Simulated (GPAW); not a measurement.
# MoSe2 in GPAW: single point with PBE

Aim: the single point of MoSe2 with PBE.

All numbers are computed with GPAW 26.7.0; they aren't measurements. Logs are shortened: lines on timing, memory, paths and dates and some standing lists are left out, and cuts for length are marked. The log counts tension as positive stress, the text compression.

**1. Starting point**

The cell holds a slab with vacuum, 6 atoms: a = 3.321 Å, b = 3.321 Å, c = 22.894 Å, α = 90.00°, β = 90.00°, γ = 120.00°.

**2. Single point, PBE**

Input file run.py:

```python
from ase.dft.bandgap import bandgap
from ase.io import read, write
from ase.units import GPa
from gpaw import GPAW, PW

atoms = read('MoSe2.xyz')

calc = GPAW(mode=PW(400),
            xc='PBE',
            kpts={'size': (7, 7, 1), 'gamma': True},
            occupations={'name': 'fermi-dirac', 'width': 0.05},
            nbands=46,
            maxiter=120,
            txt='gpaw.txt')
atoms.calc = calc
energy = atoms.get_potential_energy()
forces = atoms.get_forces()
stress = atoms.get_stress()
calc.write('gs.gpw')
write('result.traj', atoms)
print(f'Energy: {energy:.6f} eV')
print('Forces (eV/A):')
print(forces.round(4))
print('Stress (GPa):', (stress / GPa).round(3))
print('Fermi level:', round(calc.get_fermi_level(), 4), 'eV')
print(f'Gap: {bandgap(calc)[0]:.4f} eV, direct: {bandgap(calc, direct=True)[0]:.4f} eV')
```

Input file MoSe2.xyz:

```xyz
6
Lattice="3.3210629485 0.0000000000 0.0000000000 -1.6605314743 2.8761248810 0.0000000000 0.0000000000 0.0000000000 22.8938069200" Properties=species:S:1:pos:R:3 pbc="T T T"
Mo    -0.0000000002      1.9174165874     19.5046867272
Mo     1.6605314744      0.9587082936      3.3891201928
Se     1.6605314744      0.9587082936     17.8517220452
Se    -0.0000000002      1.9174165874      1.7344538141
Se     1.6605314744      0.9587082936     21.1593531059
Se    -0.0000000002      1.9174165874      5.0420848748
```

Potentials or basis: GPAW PAW data sets (gpaw-data 1.2.1), pw.

Command:

```console
OMP_NUM_THREADS=1 python run.py
```

gpaw.txt:

```text
__  _  _
 | _ |_)|_||  |
 |__||  | ||/\| - 26.7.0

Input parameters:
  mode=PW(ecut=400.0),
  kpts=MonkhorstPack(size=(7, 7, 1), gamma=True),
  maxiter=120,
  nbands=46,
  occupations=Occupations(name='fermi-dirac', width=0.05),
  xc=XC(name='PBE')

Diagonalizing LCAO Hamiltonian
Converting LCAO to pw mode

           Se

        Mo

           Se

        Se

           Mo

        Se

Atoms  # Å, Bohr magnetons
|   | symbol |         x |        y |         z |    initial magnetic moments |
|---|--------|-----------|----------|-----------|-----------------------------|
| 0 |     Mo | -0.000000 | 1.917417 | 19.504687 | ( 0.0000,  0.0000,  0.0000) |
| 1 |     Mo |  1.660531 | 0.958708 |  3.389120 | ( 0.0000,  0.0000,  0.0000) |
| 2 |     Se |  1.660531 | 0.958708 | 17.851722 | ( 0.0000,  0.0000,  0.0000) |
| 3 |     Se | -0.000000 | 1.917417 |  1.734454 | ( 0.0000,  0.0000,  0.0000) |
| 4 |     Se |  1.660531 | 0.958708 | 21.159353 | ( 0.0000,  0.0000,  0.0000) |
| 5 |     Se | -0.000000 | 1.917417 |  5.042085 | ( 0.0000,  0.0000,  0.0000) |

Unit cell  # Å
| periodic |         x |        y |         z |   lengths |     angles |
|----------|-----------|----------|-----------|-----------|------------|
|      yes |  3.321063 | 0.000000 |  0.000000 |  3.321063 |  90.000000 |
|      yes | -1.660531 | 2.876125 |  0.000000 |  3.321063 |  90.000000 |
|      yes |  0.000000 | 0.000000 | 22.893807 | 22.893807 | 120.000000 |

Number of symmetries: 12
Symmetry operations  # r_c * U_cc + t_c -> r_c
|    | kind |            matrix            |
|----|------|------------------------------|
|  0 |  σ   |  1, 1, 0,  0,-1, 0,  0, 0, 1 |
|  1 |  S6  |  1, 1, 0, -1, 0, 0,  0, 0,-1 |
|  2 |  E   |  1, 0, 0,  0, 1, 0,  0, 0, 1 |
|  3 |  C2  |  1, 0, 0, -1,-1, 0,  0, 0,-1 |
|  4 |  C2  |  0, 1, 0,  1, 0, 0,  0, 0,-1 |
|  5 |  C3  |  0, 1, 0, -1,-1, 0,  0, 0, 1 |
|  6 |  S6  |  0,-1, 0,  1, 1, 0,  0, 0,-1 |
|  7 |  σ   |  0,-1, 0, -1, 0, 0,  0, 0, 1 |
|  8 |  σ   | -1, 0, 0,  1, 1, 0,  0, 0, 1 |
|  9 |  i   | -1, 0, 0,  0,-1, 0,  0, 0,-1 |
| 10 |  C3  | -1,-1, 0,  1, 0, 0,  0, 0, 1 |
| 11 |  C2  | -1,-1, 0,  0, 1, 0,  0, 0,-1 |

BZ-sampling:
  Number of BZ points: 49
  Number of IBZ points: 8

  Monkhorst-Pack size: [7, 7, 1]
  Monkhorst-Pack shift: [0, 0, 0]

K-points  # in reciprocal-cell coordinates
|   |                                coordinates |     weight |
|---|--------------------------------------------|------------|
| 0 | (  0.00000000,   0.00000000,   0.00000000) | 0.02040816 |
| 1 | (  0.14285714,   0.00000000,   0.00000000) | 0.12244898 |
| 2 | (  0.28571429,  -0.14285714,   0.00000000) | 0.12244898 |
| 3 | (  0.28571429,   0.00000000,   0.00000000) | 0.12244898 |
| 4 | (  0.42857143,  -0.14285714,   0.00000000) | 0.24489796 |
| 5 | (  0.42857143,   0.00000000,   0.00000000) | 0.12244898 |
| 6 | (  0.42857143,   0.28571429,   0.00000000) | 0.12244898 |
| 7 | (  0.42857143,   0.42857143,   0.00000000) | 0.12244898 |

Plane wave coefficients: 4023
Cutoff: 400.0 eV

Spin-components: 1 (collinear spins)
Bands:           46
Projectors:      32
Spin-degeneracy: 2
Datatype:        complex128

Parallelization:
  kpt:    1
  domain: 1
  band:   1

Density:
  Valence electrons: 52.0
  Components: 1
  Grid points: [ 16  16 108]
  Charge: 0.0  # |e|

Potential:
  Grid points: [ 16  16 108]

species:
  Mo:
    name:    Molybdenum
    Z:       42.0
    valence: 14
    core:    28
    charge:  0.0  # [|e|]
    compensation charges:
      type: gauss
      rc: 0.38  # [Å]
      lmax: 2
    cutoffs:
      filter: 2.16  # [Å]
      core: 1.42  # [Å]
    projectors
    | kind |    occ | energy [eV] | rcut [Å] |
    |------|--------|-------------|----------|
    |   4s |  2.000 |     -64.307 |    1.238 |
    |   5s |  1.000 |      -4.084 |    1.238 |
    |   4p |  6.000 |     -38.491 |    1.296 |
    |   5p |  0.000 |      -1.044 |    1.296 |
    |   4d |  5.000 |      -3.754 |    1.296 |
    |    d |        |      23.458 |    1.296 |

    Using partial waves for Mo as LCAO basis

  Se:
    name:    Selenium
    Z:       34.0
    valence: 6
    core:    28
    charge:  0.0  # [|e|]
    compensation charges:
      type: gauss
      rc: 0.27  # [Å]
      lmax: 2
    cutoffs:
      filter: 1.77  # [Å]
      core: 2.67  # [Å]
    projectors
    | kind |    occ | energy [eV] | rcut [Å] |
    |------|--------|-------------|----------|
    |   4s |  2.000 |     -17.277 |    0.847 |
    |   4p |  4.000 |      -6.512 |    1.005 |
    |    s |        |       9.935 |    0.847 |
    |    p |        |      20.699 |    1.005 |
    |    d |        |       0.000 |    0.847 |

    Using partial waves for Se as LCAO basis

Reference energy: -484682.273785  # eV

eigensolver:
  PPCG
  Converge bands: occupied
  niter=2

density mixing:
  MSR1-Mixer
  Pratt-step length: 0.05
  Maximum mixing coefficient: 0.75
  Old densities: 10
  SVD Regularization: 0.005
  Good broyden scale: 1.0
  Trust region scale: 1.0
  Backstep threshold: 4.0
  History deletion threshold: 6.0
  Fourier metric: weight=20.0, sigma=0.015

occupation numbers:
  Fermi-Dirac:
    width: 0.0500  # eV

poisson solver:
  ecut: 3200.0  # eV

xc functional:
  name: PBE with 2 nearest neighbor stencil

convergence criteria:
- Maximum [total energy] change in last 3 cyles: 0.0005 eV / valence electron
- Maximum integral of absolute [dens]ity change: 0.0001 electrons / valence electron
- Maximum integral of absolute [eigenst]ate change: 4e-08 eV^2 / valence electron
maximum number of iterations: 120

SCF iterations
|iter     | |      energy | eigst |  dens |
|---------|-|-------------|-------|-------|
|iter:   1| |  -42.708954 | +0.32 |       |
|iter:   2| |  -42.029047 | -1.44 | -1.02 |
|iter:   3| |  -40.669762 | -1.36 | -1.09 |
|iter:   4| |  -40.523450 | -1.87 | -1.42 |
|iter:   5| |  -40.649598 | -2.37 | -1.79 |
|iter:   6| |  -40.506792 | -2.55 | -1.75 |
|iter:   7| |  -40.499910 | -3.29 | -2.15 |
|iter:   8| |  -40.499903c| -4.78 | -3.14 |
|iter:   9| |  -40.499910c| -5.69 | -3.63 |
|iter:  10| |  -40.499910c| -6.69 | -4.33c|
|iter:  11| |  -40.499910c| -7.49c| -4.97c|

Converged in 11 steps
Energy contributions relative to reference atoms: (reference = -484682.273785)

Energy contributions:
  Kinetic:           9.047369
  Coulomb:         -19.104276
  Zero:             -0.830971
  External:          0.000000
  Xc:              -29.612033
  Entropy:          -0.000000
  Spinorbit:         0.000000
  ----------------------------
  Free energy:     -40.499910
  Extrapolated:    -40.499910

dipole moment: (0.000025, 0.000043, 0.000343)  # |e|*Ang

Fermi level: 2.778
Eigenvalues  # (at kpt = [0.000, 0.000, 0.000])
| band index |      eig [eV] | occ [0-2] |
|------------|---------------|-----------|
|          0 |       -58.892 |     2.000 |
|        ... |               |           |
|         18 |        -0.194 |     2.000 |
|         19 |         0.655 |     2.000 |
|         20 |         0.793 |     2.000 |
|         21 |         0.793 |     2.000 |
|         22 |         0.805 |     2.000 |
|         23 |         0.805 |     2.000 |
[... 8 lines left out ...]
|         32 |         5.106 |     0.000 |
|         33 |         5.106 |     0.000 |
|        ... |               |           |
|         45 |        12.878 |     0.000 |

Gap: 1.446 eV
Transition (v -> c):
  (s=0, k=0, n=25, [0.00, 0.00, 0.00]) -> (s=0, k=6, n=26, [0.43, 0.29, 0.00])
Direct/indirect transitions are different
Direct gap: 1.754 eV
Transition at: (s=0, k=6, n=25, [0.43, 0.29, 0.00])

Forces  # eV/Ang
|        x |        y |        z |
|----------|----------|----------|
| -0.00000 | -0.00000 |  0.00197 |  # Mo   0
| -0.00000 | -0.00000 | -0.00197 |  # Mo   1
|  0.00000 |  0.00000 | -0.24938 |  # Se   2
|  0.00000 |  0.00000 | -0.19842 |  # Se   3
|  0.00000 | -0.00000 |  0.19842 |  # Se   4
| -0.00000 | -0.00000 |  0.24938 |  # Se   5

Stress tensor  # eV/Ang^3
|         x |         y |         z |
|-----------|-----------|-----------|
| -0.000618 | -0.000000 |  0.000000 |
| -0.000000 | -0.000618 |  0.000000 |
|  0.000000 |  0.000000 | -0.006262 |

# Writing to gs.gpw (mode='')
```

Run time: 30 s. Hardware: 1 thread of Arm Neoverse V1, shared host; peak memory 0.2 GiB.

These settings aren't checked as converged: the numbers below hold their error.

What came out:

```
Free energy            : -40.4999 eV
Largest force          : 0.249 eV/Å
Band gap on the k mesh : 1.45 eV, indirect (least direct gap 1.75 eV)
```

Caveat: the cutoff is short for stress and forces, so pressures can be off by a GPa or more.
